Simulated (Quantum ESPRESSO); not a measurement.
Crystal: Cu3N.

```
CELL_PARAMETERS angstrom
3.80700 0.00000 0.00000
0.00000 3.80700 0.00000
0.00000 0.00000 3.80700
ATOMIC_POSITIONS crystal
Cu 0.00000 0.00000 0.50000
Cu 0.00000 0.50000 0.00000
Cu 0.50000 0.00000 0.00000
N 0.00000 0.00000 0.00000
```

| Quantity | Value |
| --- | --- |
| Program | Quantum ESPRESSO 7.5 |
| Task | single point |
| Functional | PBE |
| Potentials or basis | SSSP 1.3 efficiency PBE |
| Cutoff | 816 eV |
| Density cutoff | 6531 eV |
| k mesh | 7 × 7 × 7 |
| Occupations | fermi-dirac, width 0.05 eV |
| Spin | no spin polarisation |

On this cell: pressure 1.8 GPa; largest force zero by symmetry; band gap on the k mesh 0.97 eV, indirect (least direct gap 1.35 eV).

The same run follows on a disturbed copy (atoms moved at random, drawn with an rms of 0.05 Å):

```
Cu N
1.0
     3.80700    0.00000    0.00000
     0.00000    3.80700    0.00000
     0.00000    0.00000    3.80700
Cu N
3 1
Direct
  0.00492 0.00251 0.49695
  0.99344 0.49812 0.00035
  0.50022 0.00218 0.99329
  0.99667 0.00218 0.01248
```

Task: What does the disturbed cell give?

Result: The energy moves by +9.2 meV/atom; pressure 2.1 GPa; largest force 1.129 eV/Å; band gap on the k mesh 0.96 eV, indirect (least direct gap 1.34 eV).

Forces in eV/Å, atoms in the order of the input:
```
Cu  -0.031 -0.030  1.050
Cu   0.046  0.327 -0.015
Cu  -0.249 -0.028  0.036
N    0.234 -0.269 -1.072
```

Stress tensor (GPa, compression positive):
```
 1.75  0.00  0.15
 0.00  1.82 -0.04
 0.15 -0.04  2.72
```

Caveats: an odd mesh through Γ misses points on the zone boundary, where band edges often lie.

Of two timed runs behind this (PBE single point; inputs of 4 atoms), the shorter took 40 s of wall time and the longer 4.2 min, on one thread of Arm Neoverse V1. Launch command: `OMP_NUM_THREADS=1 pw.x -in pw.in > pw.out`. The hosts were shared with other jobs.
